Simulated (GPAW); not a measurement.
Runs of GPAW 26.7.0 on ZrGeTe. Symmetry: P4/nmm, No. 129, tetragonal system. Conventional cell: a = 3.866 Å, b = 3.866 Å, c = 8.599 Å, α = 90.00°, β = 90.00°, γ = 90.00°. Te (site symmetry 4mm) has 5 Zr at 2.93 to 3.26 Å as nearest neighbours. Around Zr (site symmetry 4mm) lie 4 Ge at 2.88 Å and 5 Te at 2.93 to 3.26 Å. Ge (site symmetry -4m2) has 4 Ge at 2.73 Å and 4 Zr at 2.88 Å as nearest neighbours. 

| task | level | potentials or basis | spin | cell | k mesh | maxiter | optimizer | fmax | max steps | target pressure | other keys | gap on the mesh (eV) | pressure (GPa) | largest force (eV/Å) |
| --- | --- | --- | --- | --- | --- | --- | --- | --- | --- | --- | --- | --- | --- | --- |
| relaxation of cell and atoms | PBE+D3(BJ) | GPAW PAW data sets (gpaw-data 1.2.1), pw | off | relaxed to 2 GPa | 5 × 5 × 3 | 150 | BFGS | 0.05 eV/Å | 60 | 2 GPa | - | none | 2.1 | 0.02 |
| single point | PBE | GPAW PAW data sets (gpaw-data 1.2.1), pw | off | as given | 9 × 9 × 4 | 75 | - | - | - | - | several, not listed | none | 2.3 | 0.46 |
| band structure | PBEsol | PAW data sets generated in the run's folder for this functional, pw | SOC, no magnetisation | as given | 5 × 5 × 3 | 150 | - | - | - | - | - | - | (a) | 0.45 |
| band structure | LDA | the program's PAW data sets (release 1.2.1) made for this functional, pw | SOC, no magnetisation | as given | 5 × 5 × 3 | 150 | - | - | - | - | - | - | -3.8 | (b) |
| relaxation of cell and atoms | PW91 | PAW data sets generated in the run's folder for this functional, pw | off | relaxed | 5 × 5 × 3 | 150 | BFGS | 0.05 eV/Å | 100 | - | - | none | -0.1 | 0.02 |
| band structure | AM05 | PAW data sets generated in the run's folder for this functional, pw | SOC, no magnetisation | as given | 5 × 5 × 3 | 150 | - | - | - | - | - | - | -2.0 | 0.44 |

Alike in all rows: cutoff (eV) 600; smearing fermi-dirac 0.05 eV.

Task: Estimate the missing entries.

Result: (a) -1.6; (b) 0.37.

Caveats: spin-orbit coupling was added after a scalar SCF, so levels and gaps hold it while energy, forces, pressure and moments don't (some runs); this program's spin-orbit splittings come out too wide for heavy elements (some runs); the real-space grid changes only in steps as the cell moves (some runs); pairwise dispersion overbinds metals, which lowers pressure and volume (some runs).

A k mesh can miss the band edges, and rows without SOC leave out spin-orbit coupling on Ge, Te, Zr.

A gap of «none» marks a metal or a gap under the smearing width.

Wall-clock times with 6 atoms in the input: PBE single point, 1.8 min; PBE+D3(BJ) cell relaxation, 2.3 min; LDA band structure, 2.7 min; PW91 cell relaxation, 3.3 min; AM05 band structure, 3.6 min; PBEsol band structure, 3.6 min. They ran on one thread of AMD EPYC 7B13 (Zen 3). The times give a sense of scale, and aren't a controlled comparison. The hosts were shared with other jobs, which can slow a run.
